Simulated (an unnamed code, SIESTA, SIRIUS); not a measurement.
# CaCl2: programs and potentials compared

```
Ca Cl
1.0
     6.24000    0.00000    0.00000
     0.00000    6.43000    0.00000
     0.00000    0.00000    4.20000
Ca Cl
2 4
Direct
  0.50000 0.50000 0.50000
  0.00000 0.00000 0.00000
  0.22500 0.82500 0.50000
  0.77500 0.17500 0.50000
  0.72500 0.67500 0.00000
  0.27500 0.32500 0.00000
```

Alike in all runs: task band structure; functional PBEsol; k mesh 5 × 4 × 6; occupations fermi-dirac, width 0.05 eV; no spin polarisation; no spin-orbit coupling. Pressure is positive in compression and, in plane waves, holds the error of the finite cutoff. Gaps are the smaller of the mesh's and the band path's.

| program and potentials | plane-wave cutoff (eV) | notes | band gap (eV) | pressure (GPa) | largest force (eV/Å) |
| --- | --- | --- | --- | --- | --- |
| SIRIUS, all-electron FP-LAPW, apw+lo standard | - | - | 5.29 | - | 0.196 |
| SIESTA, files PseudoDojo sr-pbesol-0.4.1-standard, DZP (energy shift 0.003 Ry; two zetas on semicore shells; d shell added on Ca) | - | atomic basis | 5.20 | -0.92 | 0.229 |
| unnamed code, all-electron LAPW, scalar-relativistic | - | - | 5.29 | -0.91 | 0.197 |

Force on atom 3 (Cl), eV/Å:

| program and potentials | x | y | z |
| --- | --- | --- | --- |
| SIRIUS, all-electron FP-LAPW, apw+lo standard | -0.148 | 0.128 | 0.000 |
| SIESTA, files PseudoDojo sr-pbesol-0.4.1-standard, DZP (energy shift 0.003 Ry; two zetas on semicore shells; d shell added on Ca) | -0.158 | 0.166 | 0.000 |
| unnamed code, all-electron LAPW, scalar-relativistic | -0.149 | 0.129 | 0.000 |

The band gap spans 5.20 (SIESTA, files PseudoDojo sr-pbesol-0.4.1-standard, DZP (energy shift 0.003 Ry; two zetas on semicore shells; d shell added on Ca)) to 5.29 eV (SIRIUS, all-electron FP-LAPW, apw+lo standard), with all-electron results at 5.29. The pressure spans -0.92 (SIESTA, files PseudoDojo sr-pbesol-0.4.1-standard, DZP (energy shift 0.003 Ry; two zetas on semicore shells; d shell added on Ca)) to -0.91 GPa (unnamed code, all-electron LAPW, scalar-relativistic), with all-electron results at -0.91. Rows in atomic bases carry the error of their basis and grid, which can be large.

Differences between rows come from potentials, basis sets and numerical settings, since the functional is the same but for its coding. Runs on potential files found faulty are left out.

Wall-clock times with 6 atoms in the input: PBEsol band structure in the unnamed code, 8.1 s on 4 threads of Intel Xeon 6975P-C (Granite Rapids). Each time covers all that its run computed. The hosts were shared with other jobs. The unnamed code was a development build.
